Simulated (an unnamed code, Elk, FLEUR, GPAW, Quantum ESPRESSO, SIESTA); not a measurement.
## One calculation of CsH, 7 ways

```xyz
2
Lattice="0.0000 3.1880 3.1880 3.1880 0.0000 3.1880 3.1880 3.1880 0.0000" Properties=species:S:1:pos:R:3 pbc="T T T"
Cs    0.0000    0.0000    0.0000
H     3.1880    3.1880    3.1880
```

Alike in all runs: task band structure; functional PBEsol; k mesh 7 × 7 × 7; occupations fermi-dirac, width 0.05 eV; no spin polarisation; no spin-orbit coupling. Pressure is positive in compression and, in plane waves, holds the error of the finite cutoff, which the unnamed code's Pulay term estimates and takes out. Gaps are the smaller of the mesh's and the band path's.

```tsv
program and potentials	plane-wave cutoff (eV)	notes	band gap (eV)	pressure (GPa)
unnamed code, PAW datasets made for the crystal	180	-	2.15	-0.52
FLEUR, all-electron, FLAPW	-	-	2.15	-
SIESTA, files PseudoDojo sr-pbesol-0.4.1-standard, DZP (energy shift 0.003 Ry; two zetas on semicore shells; d shell added on Cs)	-	atomic basis	2.12	-0.26
unnamed code, all-electron LAPW, scalar-relativistic	-	-	2.15	-0.52
Quantum ESPRESSO, GBRV 1.5 PBEsol	612	-	2.15	-0.55
GPAW, PAW data sets generated for this functional	600	-	?	?
Elk, all-electron APW+lo	-	-	2.15	-
```

Estimate from the other rows what the run with GPAW, PAW data sets generated for this functional gave.

Band gap 2.14 eV; pressure -0.51 GPa. The other rows, which needn't bracket it: band gap 2.12 to 2.15; pressure -0.55 to -0.26.

Time and hardware: PBEsol band structure in the unnamed code (2 runs), 3.5 to 6.9 s each on one thread. The hosts were shared with other jobs. The unnamed code was a development build. The version of Quantum ESPRESSO was 7.5.
